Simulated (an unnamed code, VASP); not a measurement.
## One calculation of MgF2, two programs

```xyz
3
Lattice="3.2449 0.0000 0.0000 0.0000 1.4154 3.4956 0.0000 -1.4154 3.4956" Properties=species:S:1:pos:R:3 pbc="T T T"
Mg    1.6224    0.0000    6.9012
F     1.6224    0.0000    4.8947
F     0.0000    0.0000    3.0605
```

The cell comes from a database or a generator and needn't be the stable form of this composition.

Alike in both runs: task single point; functional PBE; k mesh 8 × 10 × 10; occupations fermi-dirac, width 0.05 eV; no spin polarisation.

```csv
,VASP,unnamed code
version,VASP 6.6.1,unnamed code
potentials or method,"VASP PAW PBE potentials, release 64 (Mg, F)",unnamed-code PAW
plane-wave cutoff (eV),520,420
valence electrons in the cell,16,24
```

```tsv
	VASP	unnamed code	unnamed code less VASP
gap on the k mesh at the Fermi level (eV)	5.57	5.62	+0.050
least direct gap on the mesh (eV)	6.12	6.16	+0.047
pressure (GPa)	-0.7	0.2	+0.86
largest component of the traceless stress (GPa)	0.10	0.14	+0.042
rms of the force components (eV/Å)	0.014	0.018	+0.0048
```

Atom by atom the forces differ by 0.005 eV/Å (rms over components). The two sets of potentials don't hold the same shells in valence.

Caveats: the pressure holds a Pulay correction of +0.7 GPa for the finite cutoff (unnamed code). A k mesh can miss the band edges.

Time and hardware:

- unnamed code: 3.9 s of wall time on 2 threads of an Arm Neoverse V1, started by `dft run input.yaml --threads 2 --pin off --max-ram 5120MiB --backend cpu --events-out ev --progress --plain --runs-dir out`.

Each time is that of a single run on a shared host, so it is rough. A time includes anything else that the run computed. The unnamed code was a development build. These times show the scale of the cost.
